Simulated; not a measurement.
## La2MgTiO6 — ¹³⁹La nuclear quadrupole resonance

Cell: a Materials Project structure (computed, not necessarily an observed phase), taken as it stands.

```cif
data_La2MgTiO6
_symmetry_space_group_name_H-M 'P2_1/c'
_symmetry_Int_Tables_number 14
_cell_length_a 5.5845
_cell_length_b 5.6593
_cell_length_c 9.6866
_cell_angle_alpha 90.000
_cell_angle_beta 125.111
_cell_angle_gamma 90.000
loop_
_atom_site_label
_atom_site_type_symbol
_atom_site_symmetry_multiplicity
_atom_site_Wyckoff_symbol
_atom_site_fract_x
_atom_site_fract_y
_atom_site_fract_z
La La 4 e 0.2578 0.4607 0.7493
Mg Mg 2 c 0.0000 0.5000 0.0000
Ti Ti 2 b 0.5000 0.0000 0.0000
O9 O 4 e 0.8260 0.5225 0.7426
O13 O 4 e 0.3429 0.2826 0.0458
O17 O 4 e 0.7381 0.2034 0.9569
```

One atom of each set is listed.

Computed with an electronic-structure code: DFT, r2SCAN, plane waves and PAW, scalar-relativistic, 500 eV cutoff, Γ-centred 5×4×3 k-points, Fermi–Dirac smearing 0.02 eV.

¹³⁹La: I = 7/2, Q = 206.0 mb (year-2017 value). Static lattice, zero field.

Question: Predict the zero-field ¹³⁹La lines of each site.

Answer: For I = 7/2 and η = 0 the lines are |C_Q|/14 times 1, 2 and 3; η shifts the lowest up most.

```tsv
site	atoms	V_zz (10²¹ V/m²)	C_Q (MHz)	η	line frequencies (MHz)
La	4	-11.32	-56.4	0.28	5.01, 7.77, 12.0
```

Without spin–orbit coupling (the program notes it for La) the gradients can shift by some per cent, and by up to a factor of two, as the program warns.

The run took 2.5 min of wall time (2.5 min of CPU time) and 1.4 GiB at its peak, on 1 thread of Arm Neoverse V1 (aarch64; 8 cores open to the job, memory cap 2.5 GiB, no GPU), a shared host with a load of 0.9 a core.
